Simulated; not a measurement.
A run of the program is set up as follows.

input.yaml

```yaml
crystal:
  lattice:
    - [0.0, 2.179, 2.179]
    - [2.179, 0.0, 2.179]
    - [2.179, 2.179, 0.0]
  atoms:
    - { symbol: Si, position: [0.0, 0.0, 0.0] }
    - { symbol: C, position: [0.75, 0.75, 0.75] }
kpoints:
  mp_grid: { grid: [10, 10, 10] }
scf:
  occupations: { method: fermi_dirac, width: 0.05 }
hamiltonian:
  xc: rpbe
  dispersion: d3bj
  pseudopotentials: { kind: all_electron, lapw: { basis_error: 0.001 } }
output:
  forces: true
  stress: true
relax:
  f_tol: 0.02
  max_steps: 60
  cell: {}
```

Potentials or basis: all-electron LAPW, scalar-relativistic.

Launch:

```sh
$ dft run input.yaml --threads 1 --pin off --max-ram 3072MiB --backend cpu --events-out ev --progress --plain --runs-dir out
```

(1) What does it give for the space group after relaxing (to 0.05 Å)?

(2) Predict the relaxed cell.

(3) Estimate the relaxed volume.

(4) Estimate the band gap on the k mesh.

Answers

(1) F-43m (No. 216).

(2) a = 3.008 Å, b = 3.008 Å, c = 3.008 Å, α = 60.00°, β = 60.00°, γ = 60.00°.

(3) 9.62 Å³/atom.

(4) 1.30 eV.

Timing: the RPBE+D3(BJ) cell relaxation behind this (2 atoms in its input) needed 22 s on one thread of Intel Xeon Platinum 8375C (Ice Lake), with a peak memory of 0.31 GiB. The host was shared, and the program was a development build.
